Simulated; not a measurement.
Structure from Materials Project entry mp-570632 (possibly hypothetical), not relaxed further.

An input for ScBi and the output that it gave: DFT, r2SCAN, all-electron LAPW, scalar-relativistic.

```yaml
crystal:
  lattice:
    - [0.0, 3.0120973178, 3.0120973178]
    - [3.0120973178, 0.0, 3.0120973178]
    - [3.0120973178, 3.0120973178, 0.0]
  atoms:
    - { symbol: Sc, position: [0.5, 0.5, 0.5] }
    - { symbol: Bi, position: [0.0, 0.0, 0.0] }
kpoints:
  mp_grid: { grid: [10, 10, 10] }
  band_path:
    path:
      - [0.0, 0.0, 0.0]
      - [0.5, 0.0, 0.5]
      - [0.625, 0.25, 0.625]
      - [0.375, 0.375, 0.75]
      - [0.0, 0.0, 0.0]
      - [0.5, 0.5, 0.5]
      - [0.5, 0.25, 0.75]
      - [0.5, 0.0, 0.5]
    npoints: 8
scf:
  occupations: { method: fermi_dirac, width: 0.08 }
hamiltonian:
  xc: r2scan
  pseudopotentials: { kind: all_electron, lapw: { basis_error: 0.0005 } }
output:
  forces: true
  stress: true
  eigenvalues: true
  populations: true
  dos: { projected: true, de: 0.2, e_range: [-14, 8] }
```

The log:

```
Sc: projections on atomic orbitals take those of the free atom 1s2 2s2 2p6 3s2 3p6 3d1 4s2, of charge +0.00 (hamiltonian.pseudopotentials.projection_atoms)
Bi: projections on atomic orbitals take those of the free atom 1s2 2s2 2p6 3s2 3p6 3d10 4s2 4p6 4d10 4f14 5s2 5p6 5d10 6s2 6p3, of charge +0.00 (hamiltonian.pseudopotentials.projection_atoms)
LAPW: plane waves up to 7.621 Å⁻¹, error target 5.0e-4 eV per atom; small_component_spin mean_spin; Sc in spheres of 1.454 Å, 11 of its electrons in bands, Dirac shells []; Bi in spheres of 1.558 Å, 37 of its electrons in bands, Dirac shells []
Engine: dft
Pseudopotentials: kind: all_electron
Pseudopotential: Sc, LAPW, valence charge 11, Koelling and Harmon's equation, gaussian nucleus
Pseudopotential: Bi, LAPW, valence charge 37, Koelling and Harmon's equation, gaussian nucleus
Functional definition: r2SCAN
  parameter k0 = 0.174
  parameter k1 = 0.065
  parameter a1 = 4.9479
  exchange = r2scan_x(k0 = k0, k1 = k1, a1 = a1)
  correlation = r2scan_c
Crystal: 2 atoms, lattice volume = 54.656 Å³
Basis set: ecut = 221.29296985845392 eV, 411 PW (Γ), exchange–correlation at level 3
Bands: 29, of which v1, the nominal top of the filled ones, is band 24 counted from 1 (23 counted from 0)
Symmetry: 48 space group operations
Space group: Fm-3m (ITA 225), of the structure as read, at distance tolerance 3.8e-5 Å
k-points: 47 of 1000
Non-local potential: Sc, projectors of the file, none
Non-local potential: Bi, projectors of the file, none
Initial density: superposition of atomic densities (chi_scale 0.1, normalization cell, long waves kept (reshape's long-wave potential 0.00 eV rms))
Initial wavefunctions: plane waves of lowest kinetic energy (no species holds an atomic orbital)
Functional: x = r2scan, c = r2scan; τ floored in thin density (d = 2e-4 eV/Å³)
iter 1 solved again at ethr=1.06e-3 eV; its pass at ethr=1.00e-1 eV (dr2=5.10e-1 eV) is discarded
SCF iter   1: F=—  HF=-606578.751023 eV  |F-HF|=—  |Δ(HF+E_count)|=         —  Δρ=2.15e-2  dr2=5.11e-1  dr2_τ=7.76e-1  ethr=1.06e-3  ⟨swp⟩=2.0  Hψ=8508  notcnv=0
preconditioner: auto → Kerker (q_TF=auto, 2.670 Å⁻¹)  [metal: Δε(μ)=0.017 eV  Ē_g=7.274 eV  σ=0.080 eV  W_gap=0.05  n_scr=14 (ndim 8)  ℏωp=14.2 eV  f_vac=0.000  D(μ)=0.36/eV (n_scr^D=0)]
SCF iter   2: F=—  HF=-606578.707616 eV  |F-HF|=—  |Δ(HF+E_count)|=   4.34e-2  Δρ=1.13e-2  dr2=1.26e-1  dr2_τ=9.41e-2  ethr=1.06e-3  ⟨swp⟩=2.2  Hψ=4263  notcnv=0
SCF iter   3: F=—  HF=-606578.783122 eV  |F-HF|=—  |Δ(HF+E_count)|=   7.55e-2  Δρ=1.01e-2  dr2=1.18e-1  dr2_τ=1.25e-2  ethr=2.62e-4  ⟨swp⟩=2.0  Hψ=4060  notcnv=0
iter 4 solved again at ethr=7.28e-6 eV; its pass at ethr=2.45e-4 eV (dr2=3.49e-3 eV) is discarded
SCF iter   4: F=—  HF=-606578.813834 eV  |F-HF|=—  |Δ(HF+E_count)|=   3.07e-2  Δρ=2.48e-3  dr2=3.51e-3  dr2_τ=6.11e-2  ethr=7.28e-6  ⟨swp⟩=2.0  Hψ=6712  notcnv=0
SCF iter   5: F=—  HF=-606578.811006 eV  |F-HF|=—  |Δ(HF+E_count)|=         —  Δρ=1.27e-3  dr2=1.55e-3  dr2_τ=5.23e-2  ethr=7.28e-6  ⟨swp⟩=2.6  Hψ=4062  notcnv=0
the basis was enlarged: its passes take 1.7 MiB over the memory plan, 1 of 1 planned eigensolver slots
SCF iter   6: F=—  HF=-606578.810081 eV  |F-HF|=—  |Δ(HF+E_count)|=   9.25e-4  Δρ=6.24e-4  dr2=4.06e-4  dr2_τ=6.85e-3  ethr=3.24e-6  ⟨swp⟩=2.1  Hψ=4022  notcnv=0
SCF iter   7: F=—  HF=-606578.810044 eV  |F-HF|=—  |Δ(HF+E_count)|=   3.65e-5  Δρ=3.46e-4  dr2=1.08e-4  dr2_τ=9.73e-5  ethr=8.46e-7  ⟨swp⟩=2.0  Hψ=4013  notcnv=0
SCF iter   8: F=—  HF=-606578.810057 eV  |F-HF|=—  |Δ(HF+E_count)|=   1.27e-5  Δρ=7.28e-5  dr2=4.10e-6  dr2_τ=4.12e-7  ethr=2.25e-7  ⟨swp⟩=2.9  Hψ=4068  notcnv=0
SCF iter   9: F=—  HF=-606578.810057 eV  |F-HF|=—  |Δ(HF+E_count)|=   2.57e-7  Δρ=1.69e-5  dr2=2.75e-7  dr2_τ=4.80e-8  ethr=8.54e-9  ⟨swp⟩=3.0  Hψ=4180  notcnv=0
SCF iter  10: F=-606578.810057 eV  HF=-606578.810057 eV  |F-HF|=2.62e-8  |Δ(HF+E_count)|=   5.23e-8  Δρ=8.78e-6  dr2=8.65e-8  dr2_τ=9.59e-8  ethr=5.74e-10  ⟨swp⟩=2.0  Hψ=4013  notcnv=0
SCF 1 converged in 10 iterations: F = -606578.810057 eV  dr2 = 8.65e-8
NSCF: frozen V_eff on 57 k-points
SCF converged after 10 iterations
Free energy (F): -606578.810057 eV
Harris-Foulkes:  -606578.810057 eV  (|F-HF|=2.62e-8)
Internal energy: -606578.802588 eV  (E = F + TS)
E sigma→0 (E₀):  -606578.806323 eV
Entropy (-TS):   -0.007469 eV (-3.735 meV/atom)
Fermi energy:    13.389754 eV
--- Per-component energies (eV) ---
  E_band       = -2869.851553
  E_kinetic    = 698985.644441
  E_xc         = -11948.091341
  E_electrostatic = -1293616.355688  (all electrons and nuclei)
  E_smearing   = -0.007469  (= −TS)
  E_closure    = 0.000000  (closes the sum)
  Σ components = -606578.810057   (vs F -606578.810057, Δ=0.00e0)
  Basis errors (estimates in eV, not in F): energy 3.0e-4 per atom: plane waves 2.8e-4 (1.9e-4 summed), levels above the bands 5.6e-20, relativity 1.0e-6, radial functions 2.1e-5, core shells 1.6e-7; eigenvalues (radial functions only) 8.1e-7; not estimated: angular momenta, meshes, grids; target (lapw.basis_error) 5.0e-4; muffin-tin radii Sc 1.454 Å, Bi 1.558 Å
--- Forces (eV/Å), atoms counted from 1 ---
  atom   1  Sc    -0.00000000     0.00000000     0.00000000
  atom   2  Bi     0.00000000    -0.00000000     0.00000000
  max |Σ_I F_I| component: 6.57e-31 eV/Å
--- Stress (GPa, compression-positive) ---
       -0.435768       0.000000      -0.000000
        0.000000      -0.435768      -0.000000
       -0.000000      -0.000000      -0.435768
  P = ⅓ Tr σ = -0.4358 GPa (-4.358 kbar)
--- Band table (eV; the first three rows and the last of 47) ---
  k-point 0: bands = ["-142.1402", "-135.9284", "-135.9284", "-135.9284", "-135.9265", "-135.9265", "-135.9265", "-135.9241", "-79.7183", "-79.7183", "-79.7183", "-39.2029", "-16.8259", "-16.8259", "-16.8259", "-9.5499", "-9.5499", "-9.4891", "-9.4891", "-9.4891", "1.1010", "14.1400", "14.1400", "14.1400", "14.3654", "14.3654", "14.3952", "14.3952", "14.3952"]
  k-point 1: bands = ["-142.1402", "-135.9284", "-135.9284", "-135.9284", "-135.9265", "-135.9265", "-135.9265", "-135.9241", "-79.7183", "-79.7183", "-79.7183", "-39.2027", "-16.8290", "-16.8270", "-16.8270", "-9.5473", "-9.5473", "-9.4882", "-9.4873", "-9.4873", "1.1990", "13.0028", "13.3990", "13.3990", "14.2464", "14.2464", "14.6155", "15.4099", "15.4099"]
  k-point 2: bands = ["-142.1402", "-135.9284", "-135.9284", "-135.9284", "-135.9265", "-135.9265", "-135.9265", "-135.9241", "-79.7183", "-79.7183", "-79.7183", "-39.2022", "-16.8373", "-16.8298", "-16.8298", "-9.5405", "-9.5405", "-9.4858", "-9.4825", "-9.4825", "1.4758", "11.3823", "12.5985", "12.5985", "14.4312", "14.4312", "14.7146", "16.4520", "16.4520"]
  k-point 46: bands = ["-142.1402", "-135.9284", "-135.9284", "-135.9284", "-135.9265", "-135.9265", "-135.9265", "-135.9241", "-79.7184", "-79.7183", "-79.7183", "-39.2007", "-16.8460", "-16.8425", "-16.8415", "-9.5489", "-9.5253", "-9.4847", "-9.4706", "-9.4556", "2.5869", "9.9425", "10.5817", "10.8898", "14.6849", "15.1926", "15.2019", "15.4185", "15.6143"]
--- Löwdin populations: 2 sites ---
  site symbol       q [e]
     0     Sc     20.2013
     1     Bi     83.7393
  spilling = 0.000571 (of n_electrons = 104.000000)
```

Run time: the run behind this (2 atoms in its input) needed 24 s of wall time on one thread (processor not recorded). The program was a development build.
